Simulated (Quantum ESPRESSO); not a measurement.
LaBi:

```
Bi La
1.0
     0.00000    3.28250    3.28250
     3.28250    0.00000    3.28250
     3.28250    3.28250    0.00000
Bi La
1 1
Direct
  0.50000 0.50000 0.50000
  0.00000 0.00000 0.00000
```

* Program: Quantum ESPRESSO 7.5
* Task: single point
* Functional: PBE
* Potentials or basis: SSSP 1.3 efficiency PBE
* Cutoff: 748 eV
* Density cutoff: 5987 eV
* k mesh: 7 × 7 × 7
* Occupations: fermi-dirac, width 0.05 eV
* Spin: no spin polarisation

On this cell: pressure 2.2 GPa; largest force zero by symmetry; band gap on the k mesh none (metal or under the smearing width).

The same run follows on a disturbed copy (atoms moved at random, drawn with an rms of 0.05 Å):

```
Bi La
1.0
     0.00000    3.28250    3.28250
     3.28250    0.00000    3.28250
     3.28250    3.28250    0.00000
Bi La
1 1
Direct
  0.49889 0.50429 0.47863
  0.00438 0.00428 0.99654
```

Q: What changes?

A: The energy (extrapolated to zero smearing) moves by +9.1 meV/atom; pressure 2.4 GPa; largest force 0.371 eV/Å; band gap on the k mesh none (metal or under the smearing width).

Forces in eV/Å, atoms in the order of the input:
```
Bi   0.221  0.290  0.067
La  -0.221 -0.290 -0.067
```

Stress tensor (GPa, compression positive):
```
 2.37 -0.12 -0.03
-0.12  2.52 -0.04
-0.03 -0.04  2.19
```

Caveats: spin-orbit coupling is left out, which moves the levels of the heavy elements.

Cost: of two timed runs behind this (PBE single point; inputs of 2 atoms), the shorter needed 93 s of wall time and the longer 5.9 min, on one thread of AMD EPYC 7R43 (Zen 3). Launch command: `OMP_NUM_THREADS=1 pw.x -in pw.in > pw.out`. The hosts were shared with other jobs, which can slow a run.
